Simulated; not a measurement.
Forms of GaI3: one energy to predict

Method: DFT PBE, scalar-relativistic, plane waves, PAW. All cells share a 420 eV cutoff and Γ-centred k meshes spaced at most about 0.3 Å⁻¹ (about 0.25 or finer for metals, 2π included). No spin polarisation.

All energies are static (0 K, no zero-point motion). Rows are sorted by volume; energies count from the lowest form computed. Coordination counts I atoms around Ga (those within 1.25 times the shortest such distance or 1.15 times the sum of covalent radii; a plus sign parts nearer from farther groups; the shortest distance is added where it is long for a bond).

| row | form | source | atoms | coordination | V (Å³/atom) | gap on mesh (eV) | ΔE (meV/atom) |
| --- | --- | --- | --- | --- | --- | --- | --- |
| 1 | BiF3 (D0_3) type, Fm-3m | invented | 4 | Ga 8+6 from 3.6 Å | 35.0 | 0 | 694 |
| 2 | P4/mmm | invented | 4 | Ga 8+4 from 3.6 Å | 35.1 | 0 | 612 |
| 3 | P6/mmm | invented | 4 | Ga 12 from 4.0 Å | 41.9 | 0 | ? |
| 4 | ReO3 type, Pm-3m | invented | 4 | Ga 6 | 46.4 | 0 | 357 |
| 5 | P2_1/c | COD | 16 | Ga 4 | 53.7 | 2.38 | 0 |

The cell of row 3:

```
CELL_PARAMETERS angstrom
6.70713 0.00000 0.00000
-3.35357 5.80855 0.00000
0.00000 0.00000 4.30478
ATOMIC_POSITIONS crystal
Ga 0.00000 0.00000 0.50000
I 0.50000 0.00000 0.00000
I 0.00000 0.50000 0.00000
I 0.50000 0.50000 0.00000
```

Question: How far above the lowest form does the open row lie?

Answer: 0.65 eV/atom, which puts it above row 2 and below row 1. Counting I atoms around Ga, row 3 has Ga 12 from 4.0 Å and the lowest form (row 5) has Ga 4.

The lowest form is a structure that the Crystallography Open Database (COD) lists.

Weakly bound directions are ill-defined at this level, which has no dispersion term (P2_1/c, P6/mmm), and this can change margins and order among such cells. Spin–orbit coupling, which can matter for I, is left out. Kohn–Sham gaps at this level usually fall short of measured ones. The missing spin–orbit coupling can work the other way here. The zero gap of Pm-3m, P4/mmm, P6/mmm, Fm-3m may come from the functional, which often closes small gaps. Cells relaxed within their symmetry can be saddle points. Some types were kept out of the candidates beforehand, so the set may lack a known form.
